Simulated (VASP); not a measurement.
NiTe2 (Melonite) in VASP: convergence with PREC

Input of the first run (PREC Low); the others differ in this setting and in those tied to it:

The input INCAR:

```
  PREC = Low
  ENCUT = 500
  EDIFF = 1E-6
  ISMEAR = 0
  SIGMA = 0.02
  LREAL = F
  LASPH = T
  NELM = 120
  ALGO = Normal
  ISIF = 2
  LWAVE = F
  LCHARG = F
  ISPIN = 2
  MAGMOM = 0 0 1
  LORBIT = 11
  LMAXMIX = 4
  METAGGA = R2SCAN
  LMIXTAU = T
```

The input KPOINTS:

```
regular mesh
0
Gamma
  6 6 4
```

Contents of POSCAR:

```
NiTe2
1.0
    3.8610000000      0.0000000000      0.0000000000
   -1.9305000000      3.3437240840      0.0000000000
    0.0000000000      0.0000000000      5.2970000000
Te Ni
2 1
Direct
    0.6647260000      0.3341210000      0.7501560000
    0.3307710000      0.6678950000      0.2514230000
    0.0017210000     -0.0020480000      0.0030760000
```

Potentials or basis: VASP PAW PBE potentials, release 64 (Te, Ni).

Launch:

```bash
$ cat potpaw_PBE.64/Te/POTCAR potpaw_PBE.64/Ni/POTCAR > POTCAR
$ mpirun -np 1 vasp_std > vasp.out
```

The cell isn't the ideal one: atoms moved at random, drawn with an rms of 0.02 Å.

Hardware: 1 thread of Intel(R) Xeon(R) Platinum 8259CL CPU @ 2.50GHz (Skylake/Cascade Lake), on a shared host.

| PREC | energy less the tightest run, at zero smearing (meV/atom) | pressure (GPa) | largest force (eV/Å) | SCF cycles | CPU time (s) | peak memory (GiB) |
| --- | --- | --- | --- | --- | --- | --- |
| Low | 0.41 | -0.58 | 0.302 | 17 | 220 | 0.22 |
| Medium | 0.05 | -0.45 | 0.340 | 17 | 220 | 0.23 |
| Single | 0.71 | -0.58 | 0.329 | 17 | 460 | 0.23 |
| Normal | 0.14 | -0.55 | 0.317 | 17 | 230 | 0.27 |
| High | 0.41 | -0.56 | 0.318 | 17 | 460 | 0.25 |
| Accurate | 0.00 | -0.54 | 0.323 | 17 | 470 | 0.3 |

Against the tightest run, the energy stays within 1 meV/atom from Low on; the pressure stays within 0.1 GPa from Low on. Not settled before the last step: the largest force (to 0.005 eV/Å). The tightest run that finished is the yardstick and may itself not be fully converged.

Caveat, for the tightest run too: the PAW data sets were made with another functional, which shifts forces and pressure a little. Spin-orbit coupling is left out, which matters for the levels of Te.
